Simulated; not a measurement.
Density of states of SrZn2As2 (P-3m1, a = 4.256 Å, b = 4.256 Å, c = 7.311 Å, α = 90.00°, β = 90.00°, γ = 120.00°), in states per eV and primitive cell, averaged over bins of 0.4 eV. Level of theory: DFT PBE, scalar-relativistic, plane waves, PAW.

Cutoff 420 eV; k points 12×12×6 on the computed 5-atom cell (Γ-centred); Gaussian smearing, width 0.02 eV; no spin polarisation.

The cell is relaxed at this level. The states (both spins) are summed by tetrahedra on a 18×18×9 mesh at the self-consistent density. Energies are bin centres; the table starts no lower than −8 eV and ends at 6 eV, or lower where the solved bands end.

The gap is 0.26 eV at this level, with the zero inside it.

```
E − E_F (eV) total Zn 3d As 4p Zn 4s Sr 5s
       -7.25  41.29  39.90   0.91   0.23   0.06
       -6.85   8.71   8.31   0.06   0.04   0.02
       -6.45   0.00   0.00   0.00   0.00   0.00
       -6.05   0.00   0.00   0.00   0.00   0.00
       -5.65   0.03   0.00   0.02   0.01   0.00
       -5.25   1.87   0.08   1.05   0.64   0.04
       -4.85   3.38   0.23   1.80   0.98   0.08
       -4.45   2.93   0.17   1.63   0.67   0.07
       -4.05   0.68   0.03   0.41   0.16   0.01
       -3.65   0.81   0.02   0.59   0.11   0.03
       -3.25   1.36   0.04   1.05   0.09   0.07
       -2.85   2.94   0.06   2.40   0.09   0.10
       -2.45   3.42   0.08   2.85   0.07   0.07
       -2.05   3.29   0.10   2.74   0.05   0.07
       -1.65   3.88   0.12   3.29   0.05   0.06
       -1.25   3.41   0.12   2.95   0.02   0.03
       -0.85   1.47   0.05   1.28   0.01   0.01
       -0.45   0.50   0.02   0.44   0.00   0.00
       -0.05   0.02   0.00   0.02   0.00   0.00
        0.35   0.07   0.00   0.01   0.04   0.00
        0.75   0.44   0.00   0.07   0.15   0.01
        1.15   1.49   0.01   0.22   0.32   0.05
        1.55   2.46   0.01   0.35   0.55   0.18
        1.95   3.43   0.01   0.47   0.73   0.32
        2.35   3.19   0.01   0.49   0.67   0.18
        2.75   3.41   0.01   0.54   0.73   0.15
        3.15   3.38   0.01   0.39   0.45   0.18
        3.55   3.29   0.01   0.26   0.25   0.19
        3.95   3.62   0.01   0.23   0.19   0.17
        4.35   4.16   0.01   0.25   0.17   0.12
        4.75   3.48   0.00   0.21   0.14   0.15
        5.15   3.51   0.00   0.17   0.09   0.15
        5.55   4.48   0.00   0.19   0.10   0.18
```

The columns after the total are the main Löwdin projections on the occupied valence shells of the potentials; 2 others are left out. The rest of the total lies in those, in shells that are empty in the free atom, which aren't projected, and between the atoms.

Whether SrZn2As2 exists in this form wasn't checked.

Cost: 1 run of about 2.4 core-minutes, on Arm Neoverse V2 (shared hosts).